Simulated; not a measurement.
## Y$_{2}$C: frozen-core PAW against all-electron methods

```
CELL_PARAMETERS angstrom
1.81242 1.04640 5.98800
-1.81242 1.04640 5.98800
0.00000 -2.09280 5.98800
ATOMIC_POSITIONS crystal
Y 0.25793 0.25793 0.25793
Y 0.74207 0.74207 0.74207
C 0.00000 0.00000 0.00000
```

Atoms are numbered in the order listed.

The cell comes from COD entry 1531888, which wasn't checked; take it as a given geometry.

Methods: DFT, PBEsol, PAW with the program's default frozen-core files, scalar-relativistic; DFT, PBEsol, all-electron PAW with datasets made for the crystal, scalar-relativistic; DFT, PBEsol, all-electron LAPW, scalar-relativistic.

For PAW: a Γ-centred 11×11×11 k mesh, Fermi–Dirac smearing of 0.05 eV, cutoff 420 eV, no spin polarisation; the PAW files were made with PBE, and the program remakes their frozen cores for this functional. The crystal-made all-electron datasets (AE datasets) take a cutoff of 220 eV at this cell. LAPW targets a basis error of 1 meV/atom. The runs share mesh, smearing and spin set-up. Plane-wave (PAW) pressures include the program's estimate of the Pulay term.

Stress and pressure are positive in compression.

Levels count from the Fermi level.

| quantity | PAW | AE datasets | LAPW |
| --- | --- | --- | --- |
| pressure (GPa) | -2.86 | -2.85 | -2.85 |
| stress xx (GPa) | -3.56 | -3.55 | -3.55 |
| stress zz (GPa) | -1.47 | -1.46 | -1.46 |
| force on Y1, z (eV/Å) | 0.545 | 0.544 | 0.544 |
| highest filled level at Γ (eV) | -1.233 | -1.233 | -1.233 |
| lowest empty level at Γ (eV) | 2.127 | 2.126 | 2.126 |
| highest filled level at H2 (eV) | -1.321 | -1.321 | -1.321 |
| lowest empty level at H2 (eV) | 0.068 | 0.068 | 0.068 |
| highest filled level at L (eV) | -0.079 | -0.078 | -0.078 |
| lowest empty level at L (eV) | 0.900 | 0.900 | 0.900 |

PAW's pressure differs from the LAPW value by about 0.01 GPa or less. Datasets made for the crystal and LAPW share parts of one code, so their agreement isn't an independent check.

Time and hardware: 3 timed runs behind this (inputs of 3 atoms) needed 33 to 92 s of wall time each, on one thread of Arm Neoverse V2. Launch command: `dft run input.yaml --threads 1 --pin off --max-ram 4096MiB --backend cpu --events-out ev --progress --plain --runs-dir out`. The hosts were shared with other jobs. The program was a development build.
